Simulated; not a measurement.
# TiMo: what symmetry allows forces and stress to be

```
CELL_PARAMETERS angstrom
1.55952 -2.30314 0.01684
1.55952 2.30314 0.01684
0.04493 0.00000 4.40876
ATOMIC_POSITIONS crystal
Ti 0.44704 0.55296 0.50000
Mo 0.05296 0.94704 0.00000
```

All numbers below come from an electronic-structure code, DFT PBE, scalar-relativistic, plane waves, PAW.

Settings: cutoff 420 eV, Γ-centred mesh 14×14×8 on the computed 2-atom cell, Gaussian smearing of 0.10 eV; no spin polarisation.

This distorted cell has space group C2, with 2 operations.

**Question.** Without a calculation: in which directions can each atom feel a force?

**Answer.** A force must be left unchanged by every operation that keeps its atom in place, so it lies in the space that those operations leave fixed. Atoms that the group maps onto each other feel forces of one size.
```
atom site symmetry operations at the site equivalent to atom allowed force (Cartesian)
 Ti1              2                       2                   1   along (0.00, 1.00, 0.00)
 Mo2              2                       2                   2   along (0.00, 1.00, 0.00)
```

That leaves 2 independent force components of 6, tied by 1 condition that the forces sum to zero, so 1 remains. A relaxation in this cell that keeps the symmetry moves the atoms in these directions alone.

**Question.** And the stress tensor?

**Answer.** It must be invariant under the point group, which leaves 4 independent components: yz, xy vanish.

**Question.** Do the computed values obey this?

**Answer.** Yes. Forces (eV/Å):
```
Ti1  0.000 -1.062  0.000
Mo2  0.000  1.062  0.000
```

Stress (GPa, compression positive, xx yy zz yz xz xy): 6.30 1.68 6.37 0.00 0.29 0.00. The program imposes the same operations on density, forces and stress, so this confirms the analysis and is no independent test of the calculation.

The PBE single point behind this (2 atoms in its input) took 14 s on one thread (processor not recorded). The program was a development build.
